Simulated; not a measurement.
CsI:

```
Cs I
1.0
     0.00000    3.90508    3.90508
     3.90508    0.00000    3.90508
     3.90508    3.90508    0.00000
Cs I
1 1
Direct
  0.00000 0.00000 0.00000
  0.50000 0.50000 0.50000
```

The cell comes from a database or a generator and needn't be the stable form of this composition.

Base run:

* Program: an electronic-structure code
* Functional: LDA
* Potentials or basis: all-electron LAPW, scalar-relativistic
* Cutoff: 93 eV (chosen from the basis error)
* Basis error allowed: 0.001 eV/atom
* k mesh: 6 × 6 × 6
* Occupations: fermi-dirac, width 0.05 eV
* Spin: no spin polarisation

Its results: band gap on the k mesh 3.54 eV, direct; pressure -1.3 GPa.

Task: The run is repeated on the same cell with these changes: functional from LDA to PBEsol. What comes out?

Result: Band gap on the k mesh 3.79 eV, direct; pressure -0.6 GPa.

PBEsol binds less tightly than LDA, so the same cell stands under more pressure.

Caveats: spin-orbit coupling is left out, which moves the levels of the heavy elements.

Wall times with 2 atoms in the input: PBEsol band structure, 7.7 s; LDA band structure, 9.2 s. They ran on one thread of Arm Neoverse V2. The times give a sense of scale, and aren't a controlled comparison. The hosts were shared with other jobs. The program was a development build.
